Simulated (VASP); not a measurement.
The system is LaGe3Rh.

```
La Rh Ge
1.0
    -2.21609    2.21609    5.05065
     2.21609   -2.21609    5.05065
     2.21609    2.21609   -5.05065
La Rh Ge
1 1 3
Direct
  0.57868 0.57868 0.00000
  0.23888 0.23888 0.00000
  0.00038 0.00038 0.00000
  0.84193 0.34193 0.50000
  0.34193 0.84193 0.50000
```

The cell is a database's computed one.

| Quantity | Value |
| --- | --- |
| Program | VASP 6.6.1 |
| Task | relaxation of cell and atoms |
| Functional | LDA |
| Potentials or basis | VASP PAW LDA potentials, release 64 (La, Rh_pv, Ge_d) |
| Cutoff | 600 eV |
| k mesh | 7 × 7 × 7 |
| Occupations | fermi-dirac, width 0.05 eV |
| Spin | no spin polarisation |

At the start: pressure -4.8 GPa; volume 19.84 Å³/atom.

Question: How do energy, volume and symmetry change on relaxing?

Answer: Over 14 steps the energy falls by 13.4 meV/atom and the volume is 18.99 Å³/atom (-4.3 %); space group I4mm (No. 107, to 0.05 Å).

Step by step:
| step | energy change (eV) | largest force (eV/Å) | pressure (GPa) | volume (Å³) |
| --- | --- | --- | --- | --- |
| 1 | 0.0000 | 0.1141 | -4.80 | 99.22 |
| 2 | 0.0097 | 0.3371 | 6.10 | 90.93 |
| 3 | -0.0660 | 0.0844 | -0.04 | 95.06 |
| 4 | -0.0660 | 0.0927 | 0.02 | 94.98 |
| 5 | -0.0668 | 0.0619 | 0.10 | 94.92 |
| 6 | -0.0670 | 0.0498 | 0.06 | 94.84 |
| 7 | -0.0670 | 0.0486 | 0.01 | 94.86 |
| 8 | -0.0672 | 0.0266 | 0.05 | 94.87 |
| 9 | -0.0672 | 0.0236 | 0.05 | 94.87 |
| 10 | -0.0672 | 0.0048 | -0.08 | 94.96 |
| 11 | -0.0672 | 0.0082 | -0.02 | 94.95 |
| 12 | -0.0672 | 0.0058 | -0.14 | 94.95 |
| 13 | -0.0672 | 0.0090 | -0.11 | 94.95 |
| 14 | -0.0672 | 0.0094 | 0.01 | 94.93 |

Final structure:
```yaml
crystal:
  lattice:
    - [-2.18578, 2.18578, 4.96764]
    - [2.18578, -2.18578, 4.96764]
    - [2.18578, 2.18578, -4.96764]
  atoms:
    - { symbol: La, position: [0.57954, 0.57954, 0.00000] }
    - { symbol: Rh, position: [0.23827, 0.23827, 0.00000] }
    - { symbol: Ge, position: [0.99952, 0.99952, 0.00000] }
    - { symbol: Ge, position: [0.84223, 0.34223, 0.50000] }
    - { symbol: Ge, position: [0.34223, 0.84223, 0.50000] }
```

The LDA cell relaxation behind this (5 atoms in its input) took 16 min (wall time) on one MPI rank of Intel Xeon 6975P-C (Granite Rapids). Launch command: `mpirun -np 1 vasp_std > vasp.out`. The host was shared, so the time is rough.
